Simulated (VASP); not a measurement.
# BaBiO3 (Pm-3m) in VASP: band structure with PBEsol

Aim: the band structure of BaBiO3 with PBEsol.

Program: VASP 6.6.1. These are calculated values, not measurements. Logs are shortened: lines on timing, memory, paths and dates and some standing lists are left out, and cuts for length are marked.

### Step 1. Starting point

It takes space group Pm-3m (No. 221, cubic). The conventional cell has a = 4.363 Å, b = 4.363 Å, c = 4.363 Å, α = 90.00°, β = 90.00°, γ = 90.00°. Ba (site symmetry m-3m) is surrounded by 12 O at 3.08 Å. Bi (site symmetry m-3m) is surrounded by 6 O at 2.18 Å. O (site symmetry 4/mmm) is surrounded by 2 Bi at 2.18 Å.

The cell comes from a database or a generator and needn't be the stable form of this composition.

### Step 2. Band structure, PBEsol

Input file INCAR:

```
PREC = Accurate
ENCUT = 520
EDIFF = 1E-7
ISMEAR = 0
SIGMA = 0.03
LREAL = False
LASPH = True
NELM = 80
ALGO = Normal
ISIF = 2
LWAVE = False
LCHARG = False
GGA = PS
NBANDS = 30
ICORELEVEL = 1
```

Input file KPOINTS:

```
regular mesh
0
Gamma
  8 8 8
```

Input file POSCAR:

```
BaBiO3                                  
1.0
    4.3626376799      0.0000000000      0.0000000000
    0.0000000000      4.3626376799      0.0000000000
    0.0000000000      0.0000000000      4.3626376799
  Ba              Bi              O             
     1     1     3
Direct
     0.5000000000000000    0.5000000000000000    0.5000000000000000
     0.0000000000000000    0.0000000000000000    0.0000000000000000
     0.0000000000000000    0.5000000000000000    0.0000000000000000
     0.5000000000000000    0.0000000000000000    0.0000000000000000
     0.0000000000000000    0.0000000000000000    0.5000000000000000
```

Input file KPOINTS_OPT:

```
explicit points
64
Reciprocal
 0.0000000000  0.0000000000  0.0000000000 1
 0.0000000000  0.0555555556  0.0000000000 1
 0.0000000000  0.1111111111  0.0000000000 1
 0.0000000000  0.1666666667  0.0000000000 1
 0.0000000000  0.2222222222  0.0000000000 1
 0.0000000000  0.2777777778  0.0000000000 1
 0.0000000000  0.3333333333  0.0000000000 1
 0.0000000000  0.3888888889  0.0000000000 1
 0.0000000000  0.4444444444  0.0000000000 1
 0.0000000000  0.5000000000  0.0000000000 1
 0.0000000000  0.5000000000  0.0000000000 1
 0.0555555556  0.5000000000  0.0000000000 1
 0.1111111111  0.5000000000  0.0000000000 1
 0.1666666667  0.5000000000  0.0000000000 1
 0.2222222222  0.5000000000  0.0000000000 1
 0.2777777778  0.5000000000  0.0000000000 1
 0.3333333333  0.5000000000  0.0000000000 1
 0.3888888889  0.5000000000  0.0000000000 1
 0.4444444444  0.5000000000  0.0000000000 1
 0.5000000000  0.5000000000  0.0000000000 1
 0.5000000000  0.5000000000  0.0000000000 1
 0.4444444444  0.4444444444  0.0000000000 1
 0.3888888889  0.3888888889  0.0000000000 1
 0.3333333333  0.3333333333  0.0000000000 1
 0.2777777778  0.2777777778  0.0000000000 1
 0.2222222222  0.2222222222  0.0000000000 1
 0.1666666667  0.1666666667  0.0000000000 1
 0.1111111111  0.1111111111  0.0000000000 1
 0.0555555556  0.0555555556  0.0000000000 1
 0.0000000000  0.0000000000  0.0000000000 1
 0.0000000000  0.0000000000  0.0000000000 1
 0.0555555556  0.0555555556  0.0555555556 1
 0.1111111111  0.1111111111  0.1111111111 1
 0.1666666667  0.1666666667  0.1666666667 1
 0.2222222222  0.2222222222  0.2222222222 1
 0.2777777778  0.2777777778  0.2777777778 1
 0.3333333333  0.3333333333  0.3333333333 1
 0.3888888889  0.3888888889  0.3888888889 1
 0.4444444444  0.4444444444  0.4444444444 1
 0.5000000000  0.5000000000  0.5000000000 1
 0.5000000000  0.5000000000  0.5000000000 1
 0.4444444444  0.5000000000  0.4444444444 1
 0.3888888889  0.5000000000  0.3888888889 1
 0.3333333333  0.5000000000  0.3333333333 1
 0.2777777778  0.5000000000  0.2777777778 1
 0.2222222222  0.5000000000  0.2222222222 1
 0.1666666667  0.5000000000  0.1666666667 1
 0.1111111111  0.5000000000  0.1111111111 1
 0.0555555556  0.5000000000  0.0555555556 1
 0.0000000000  0.5000000000  0.0000000000 1
 0.5000000000  0.5000000000  0.0000000000 1
 0.5000000000  0.5000000000  0.0555555556 1
 0.5000000000  0.5000000000  0.1111111111 1
 0.5000000000  0.5000000000  0.1666666667 1
 0.5000000000  0.5000000000  0.2222222222 1
 0.5000000000  0.5000000000  0.2777777778 1
 0.5000000000  0.5000000000  0.3333333333 1
 0.5000000000  0.5000000000  0.3888888889 1
 0.5000000000  0.5000000000  0.4444444444 1
 0.5000000000  0.5000000000  0.5000000000 1
 0.0000000000  0.0000000000  0.0000000000 1
 0.5000000000  0.5000000000  0.0000000000 1
 0.5000000000  0.5000000000  0.5000000000 1
 0.0000000000  0.5000000000  0.0000000000 1
```

Potentials or basis: VASP PAW PBE potentials, release 64 (Ba_sv, Bi_d, O).

Command:

```sh
> cat potpaw_PBE.64/Ba_sv/POTCAR potpaw_PBE.64/Bi_d/POTCAR potpaw_PBE.64/O/POTCAR > POTCAR
> mpirun -np 1 vasp_std > vasp.out
```

OUTCAR:

```text
PREC = Accurate
   ENCUT = 520
   EDIFF = 1E-7
   ISMEAR = 0
   LREAL = False
   LASPH = True
   NELM = 80
   ISIF = 2
   GGA = PS

 ion  position               nearest neighbor table
   1  0.500  0.500  0.500-   3 3.08   4 3.08   5 3.08   3 3.08   4 3.08   4 3.08   5 3.08   4 3.08
                             3 3.08   5 3.08   3 3.08   5 3.08   2 3.78   2 3.78   2 3.78   2 3.78
   2  0.000  0.000  0.000-   3 2.18   4 2.18   5 2.18   5 2.18   3 2.18   4 2.18   1 3.78   1 3.78
                             1 3.78   1 3.78   1 3.78   1 3.78   1 3.78   1 3.78
   3  0.000  0.500  0.000-   2 2.18   2 2.18   1 3.08   1 3.08   1 3.08   1 3.08
   4  0.500  0.000  0.000-   2 2.18   2 2.18   1 3.08   1 3.08   1 3.08   1 3.08
   5  0.000  0.000  0.500-   2 2.18   2 2.18   1 3.08   1 3.08   1 3.08   1 3.08

  LATTYP: Found a simple cubic cell.
 ALAT       =     4.3626376799

  Lattice vectors:

 A1 = (   4.3626376799,   0.0000000000,   0.0000000000)
 A2 = (   0.0000000000,   4.3626376799,   0.0000000000)
 A3 = (   0.0000000000,   0.0000000000,   4.3626376799)

Analysis of symmetry for initial positions (statically):
=====================================================================
 Subroutine PRICEL returns:
 Original cell was already a primitive cell.

 Routine SETGRP: Setting up the symmetry group for a
 simple cubic supercell.

 Subroutine GETGRP returns: Found 48 space group operations
 (whereof 48 operations were pure point group operations)
 out of a pool of 48 trial point group operations.

The static configuration has the point symmetry O_h .

Analysis of symmetry for dynamics (positions and initial velocities):
=====================================================================
 Subroutine PRICEL returns:
 Original cell was already a primitive cell.

 Routine SETGRP: Setting up the symmetry group for a
 simple cubic supercell.

 Subroutine GETGRP returns: Found 48 space group operations
 (whereof 48 operations were pure point group operations)
 out of a pool of 48 trial point group operations.

The dynamic configuration has the point symmetry O_h .

 Subroutine INISYM returns: Found 48 space group operations
 (whereof 48 operations are pure point group operations),
 and found     1 'primitive' translations

----------------------------------------------------------------------------------------

                                     Primitive cell

  volume of cell :      83.0324

  direct lattice vectors                    reciprocal lattice vectors
     4.362637680  0.000000000  0.000000000     0.229219127  0.000000000  0.000000000
     0.000000000  4.362637680  0.000000000     0.000000000  0.229219127  0.000000000
     0.000000000  0.000000000  4.362637680     0.000000000  0.000000000  0.229219127

  length of vectors
     4.362637680  4.362637680  4.362637680     0.229219127  0.229219127  0.229219127

  position of ions in fractional coordinates (direct lattice)
     0.500000000  0.500000000  0.500000000
     0.000000000  0.000000000  0.000000000
     0.000000000  0.500000000  0.000000000
     0.500000000  0.000000000  0.000000000
     0.000000000  0.000000000  0.500000000

  ion indices of the primitive-cell ions
   primitive index   ion index
                 1           1
                 2           2
                 3           3
                 4           4
                 5           5

----------------------------------------------------------------------------------------

 KPOINTS: regular mesh

Automatic generation of k-mesh.
 Grid dimensions read from file:
 generate k-points for:    8    8    8

 Generating k-lattice:

  Cartesian coordinates                     Fractional coordinates (reciprocal lattice)
     0.028652391  0.000000000  0.000000000     0.125000000  0.000000000  0.000000000
     0.000000000  0.028652391  0.000000000     0.000000000  0.125000000  0.000000000
     0.000000000  0.000000000  0.028652391     0.000000000  0.000000000  0.125000000

  Length of vectors
     0.028652391  0.028652391  0.028652391

  Shift w.r.t. Gamma in fractional coordinates (k-lattice)
     0.000000000  0.000000000  0.000000000

 Subroutine IBZKPT returns following result:
 ===========================================

 Found     35 irreducible k-points:

 Following reciprocal coordinates:
            Coordinates               Weight
  0.000000  0.000000  0.000000      1.000000
  0.125000  0.000000  0.000000      6.000000
  0.250000  0.000000  0.000000      6.000000
  0.375000  0.000000  0.000000      6.000000
  0.500000  0.000000  0.000000      3.000000
  0.125000  0.125000  0.000000     12.000000
[... 16 lines left out ...]
  0.375000  0.375000  0.125000     24.000000
  0.500000  0.375000  0.125000     24.000000
 [... further k-points ...]
   k-points           NKPTS =     35   k-points in BZ     NKDIM =     35   number of bands    NBANDS=     30
   number of dos      NEDOS =    301   number of ions     NIONS =      5
   total plane-waves  NPLWV =  32768
   dimension x,y,z NGX =    32 NGY =   32 NGZ =   32
   dimension x,y,z NGXF=    64 NGYF=   64 NGZF=   64
   ions per type =               1   1   3
   NGX,Y,Z   is equivalent  to a cutoff of  12.19, 12.19, 12.19 a.u.
   NGXF,Y,Z  is equivalent  to a cutoff of  24.39, 24.39, 24.39 a.u.
 SYSTEM =  unknown system
   PREC   = accura    normal or accurate (medium, high low for compatibility)
   ISTART =      0    job   : 0-new  1-cont  2-samecut
   ICHARG =      2    charge: 1-file 2-atom 10-const
   ISPIN  =      1    spin polarized calculation?
   LNONCOLLINEAR =      F non collinear calculations
   LSORBIT =      F    spin-orbit coupling
   LASPH  =      T    aspherical Exc in radial PAW
   ENCUT  =  520.0 eV  38.22 Ry    6.18 a.u.   8.11  8.11  8.11*2*pi/ulx,y,z
   NELM   =     80;   NELMIN=  2; NELMDL= -5     # of ELM steps
   EDIFF  = 0.1E-06   stopping-criterion for ELM
   LREAL  =      F    real-space projection
   EDIFFG = 0.1E-05   stopping-criterion for IOM
   NSW    =      0    number of steps for IOM
   IBRION =     -1    ionic relax: 0-MD 1-quasi-New 2-CG
   NFREE  =      0    steps in history (QN), initial steepest desc. (CG)
   ISIF   =      2    stress and relaxation
   ISYM   =      2    0-nonsym 1-usesym 2-fastsym
   POTIM  = 0.5000    time-step for ionic-motion
   TEBEG  =    0.0;   TEEND  =   0.0 temperature during run
   PSTRESS=    0.0 pullay stress
   NELECT =      43.0000    total number of electrons
   NUPDOWN=      -1.0000    fix difference up-down
   EMIN   =  10.00;   EMAX   =-10.00  energy-range for DOS
   EFERMI =   0.00;   METHOD = LEGACY
   ISMEAR =     0;   SIGMA  =   0.03  broadening in eV -4-tet -1-fermi 0-gaus
   EFERMI_NEDOS =   21; number of points for ismear=-14 and -15
   IALGO  =     38    algorithm
   IMIX   =      4    mixing-type and parameters
     AMIX     =   0.40;   BMIX     =  1.00
     AMIX_MAG =   1.60;   BMIX_MAG =  1.00
  volume/ion in A,a.u.               =      16.61       112.07
  Fermi-wavevector in a.u.,A,eV,Ry     =   1.314665  2.484357 23.515556  1.728345
  Thomas-Fermi vector in A             =   2.444902
   LORBIT       =      0    0 simple, 1 ext, 2 COOP (PROOUT), +10 PAW based schemes
   GGA     = PS    functional components
   LHFCALC =     F    Hartree Fock is set to
   AEXX    =    0.0000 exact exchange contribution
   IVDW    =     0    specifies the selected vdW correction
   LEPSILON=     F    determine dielectric tensor
   LRPA    =     F    only Hartree local field effects (RPA)
 non-spin polarized calculation
 Gauss-broadening in eV      SIGMA  =   0.03
  energy-cutoff  :      520.00
  volume of cell :       83.03
 maximum number of plane-waves:      2272
   NGX = 17   NGY = 17   NGZ = 17

 number of electron      42.9999973 magnetization

 Free energy of the ion-electron system (eV)
  ---------------------------------------------------
  ext. energy  EPLUGINS =         0.00000000
  ---------------------------------------------------
  free energy    TOTEN  =       -31.31643233 eV

  energy without entropy =      -31.31609769  energy(sigma->0) =      -31.31626501

 the core state eigenenergies are
   1-  1s -37238.0810  2s  -5875.5624  2p  -5266.7717  3s  -1231.0569  3p  -1035.9909
       3d   -752.9491  4s   -232.1304  4p   -169.2306  4d    -77.9570
   2-  1s -90629.9827  2s -16272.6566  2p -13913.0226  3s  -3920.6518  3p  -3246.8820
       3d  -2571.7952  4s   -892.4467  4p   -671.7847  4d   -420.0258  4f   -142.8094
       5s   -148.0103  5p    -86.1426
   3-  1s   -500.8535
   4-  1s   -500.8535
   5-  1s   -500.8535

 E-fermi :   5.0793     XC(G=0): -10.6296

 val. band max:        5.0135090109   @ k =   0.5000   0.0000   0.0000
 cond. band min:       5.1108794554   @ k =   0.5000   0.1250   0.0000
 fundamental gap:      0.0973704445
 Fermi energy:         5.0792980459

 k-point     1 :       0.0000    0.0000    0.0000
  band No.  band energies     occupation
      1     -22.1631      2.00000
      2     -18.0622      2.00000
      3     -18.0622      2.00000
      4     -17.5688      2.00000
      5     -17.5688      2.00000
      6     -17.5688      2.00000
[... 22 lines left out ...]
     29      13.7357      0.00000
     30      13.7357      0.00000

 k-point     2 :       0.1250    0.0000    0.0000
  band No.  band energies     occupation
      1     -22.1584      2.00000
      2     -18.0620      2.00000
      3     -18.0341      2.00000
      4     -17.5705      2.00000
      5     -17.5705      2.00000
      6     -17.5688      2.00000
[... 220 lines left out ...]
     29      12.0206      0.00000
     30      13.4990      0.00000

 k-point     9 :       0.5000    0.1250    0.0000
  band No.  band energies     occupation
      1     -22.1271      2.00000
      2     -18.0407      2.00000
      3     -17.8534      2.00000
      4     -17.5810      2.00000
      5     -17.5798      2.00000
      6     -17.5700      2.00000
[... 9 lines left out ...]
     16       1.1781      2.00000
     17       1.8987      2.00000

------------------------ aborting loop because EDIFF is reached ----------------------------------------

  FORCE on cell =-STRESS in cart. coord.  units (eV):
  Direction    XX          YY          ZZ          XY          YZ          ZX
  --------------------------------------------------------------------------------------
  -------------------------------------------------------------------------------------
  Total        0.0503672      0.0503672      0.0503672     -0.0000000      0.0000000     -0.0000000
  in kB        0.9718754      0.9718754      0.9718754     -0.0000000      0.0000000     -0.0000000
  external PRESSURE =       0.9718754 kB  Pullay stress =       0.0000000 kB

 VOLUME and BASIS-vectors are now :
 -----------------------------------------------------------------------------
  energy-cutoff  :      520.00
  volume of cell :       83.03
      direct lattice vectors                 reciprocal lattice vectors
     4.362637680  0.000000000  0.000000000     0.229219127  0.000000000  0.000000000
     0.000000000  4.362637680  0.000000000     0.000000000  0.229219127  0.000000000
     0.000000000  0.000000000  4.362637680     0.000000000  0.000000000  0.229219127

 POSITION                                       TOTAL-FORCE (eV/Angst)
 -----------------------------------------------------------------------------------
      2.18132      2.18132      2.18132         0.000000      0.000000      0.000000
      0.00000      0.00000      0.00000         0.000000      0.000000      0.000000
      0.00000      2.18132      0.00000         0.000000      0.000000      0.000000
      2.18132      0.00000      0.00000         0.000000      0.000000      0.000000
      0.00000      0.00000      2.18132         0.000000      0.000000      0.000000
 -----------------------------------------------------------------------------------
    total drift:                                0.000000      0.000000     -0.000000

  FREE ENERGIE OF THE ION-ELECTRON SYSTEM (eV)
  ---------------------------------------------------
  free  energy   TOTEN  =       -31.3164323318 eV

  energy  without entropy=      -31.3160976850  energy(sigma->0) =      -31.31626501
```

Run time: 89 s. Hardware: 1 thread of Intel Xeon Platinum 8488C (Sapphire Rapids), shared host; peak memory 0.26 GiB.

Results:

- Free energy: -31.3164 eV
- Pressure: 0.1 GPa
- Band gap along the path: none (metal or under the smearing width)

Levels at the corners of the path, in eV from the Fermi level:
```csv
point,band 18,band 19,band 20,band 21,band 22,band 23,band 24,band 25
Γ,-2.57,-2.57,-2.32,-2.32,-2.32,2.79,2.79,3.99
X,-2.76,-2.76,-2.59,-2.59,-0.07,4.19,4.30,5.16
X,-2.76,-2.76,-2.59,-2.59,-0.07,4.19,4.30,5.16
M,-2.92,-2.92,-2.46,-1.78,1.61,4.36,4.36,4.68
M,-2.92,-2.92,-2.46,-1.78,1.61,4.36,4.36,4.68
Γ,-2.57,-2.57,-2.32,-2.32,-2.32,2.79,2.79,3.99
Γ,-2.57,-2.57,-2.32,-2.32,-2.32,2.79,2.79,3.99
R,-2.45,-1.71,-1.71,-1.71,2.13,2.13,2.13,3.07
R,-2.45,-1.71,-1.71,-1.71,2.13,2.13,2.13,3.07
X,-2.76,-2.76,-2.59,-2.59,-0.07,4.19,4.30,5.16
M,-2.92,-2.92,-2.46,-1.78,1.61,4.36,4.36,4.68
R,-2.45,-1.71,-1.71,-1.71,2.13,2.13,2.13,3.07
```

Core levels (eV, on the scale of the bands):
| atom | levels |
| --- | --- |
| 1 Ba | 1s -37238.1, 2s -5875.6, 2p -5266.8, 3s -1231.1, 3p -1036.0, 3d -752.9, 4s -232.1, 4p -169.2, 4d -78.0 |
| 2 Bi | 1s -90630.0, 2s -16272.7, 2p -13913.0, 3s -3920.7, 3p -3246.9, 3d -2571.8, 4s -892.4, 4p -671.8, 4d -420.0, 4f -142.8, 5s -148.0, 5p -86.1 |
| 3 O | 1s -500.9 |
| 4 O | 1s -500.9 |
| 5 O | 1s -500.9 |

Caveat: the PAW data sets were made with another functional, which shifts forces and pressure a little; spin-orbit coupling is left out, which moves the levels of the heavy elements; an odd number of electrons without spin polarisation forces a metal; a magnetic or distorted state may lie lower.
